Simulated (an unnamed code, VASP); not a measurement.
# One calculation of GaN, two programs

The input INCAR:

```
SYSTEM = GaN
ALGO = Normal
EDIFF = 1E-6
EDIFFG = -0.002
ENCUT = 600
GGA = PE
IBRION = 2
ISIF = 3
ISMEAR = 0
LASPH = .True.
LCHARG = .False.
LREAL = .False.
LWAVE = .False.
NELM = 80
NSW = 100
PREC = Accurate
SIGMA = 0.02
```

The input KPOINTS:

```
k-points
0
Gamma
  10 10 10
  0 0 0
```

The input POSCAR:

```
GaN
1.0
    0.0000000000      2.2535006100      2.2535006100
    2.2535006100      0.0000000000      2.2535006100
    2.2535006100      2.2535006100      0.0000000000
Ga N
1 1
Direct
    0.0000000000      0.0000000000      0.0000000000
    0.2500000000      0.2500000000      0.2500000000
```

Input for the unnamed code:

```yaml
crystal:
  lattice:
    - [0.0, 2.25350061, 2.25350061]
    - [2.25350061, 0.0, 2.25350061]
    - [2.25350061, 2.25350061, 0.0]
  atoms:
    - { symbol: Ga, position: [0.0, 0.0, 0.0] }
    - { symbol: "N", position: [0.25, 0.25, 0.25] }
basis:
  ecutwfc: 420
kpoints:
  mp_grid: { grid: [10, 10, 10] }
hamiltonian:
  xc: pbe
  pseudopotentials: { kind: paw, paw: { folder: soft_1 } }
scf:
  occupations: { method: gaussian, width: 0.02 }
output:
  forces: true
  stress: true
  eigenvalues: true
  write_density: true
  write_potential: true
  elf: true
  volumetric_format: npy
relax:
  adjacent_minimum: "off"
  f_tol: 0.002
  max_steps: 80
  cell: { stress_tol: 0.02 }
```

The cell is a database's computed one.

Alike in both runs: task relaxation of cell and atoms; functional PBE; k mesh 10 × 10 × 10; occupations gaussian, width 0.02 eV; no spin polarisation.

|  | VASP | unnamed code |
| --- | --- | --- |
| version | VASP 6.6.1 | unnamed code |
| potentials or method | VASP PAW PBE potentials, release 64 (Ga_d, N) | scalar-relativistic, plane waves, PAW |
| plane-wave cutoff (eV) | 600 | 420 |
| valence electrons in the cell | 18 | 18 |

```tsv
	VASP	unnamed code	unnamed code less VASP
gap on the k mesh at the Fermi level, each at its own relaxed structure (eV)	1.55	1.54	-0.007
relaxed volume (Å³/atom)	11.76	11.77	+0.005
relaxed cell length with the largest relative difference (Å)	3.216	3.217	+0.0004
energy change over the relaxation (meV/atom)	-5	-5	-0.2
```

Time and hardware:

- unnamed code: 12 s of wall time on 2 threads of an Intel Xeon Platinum 8488C (Sapphire Rapids), started by `dft run input.yaml --threads 2 --pin off --max-ram 6144MiB --backend cpu --events-out ev --progress --plain --runs-dir out`.

Each run was timed once on a shared host, so it is rough. The unnamed code's time covers its whole relaxation, of 7 steps. The unnamed code was a development build.
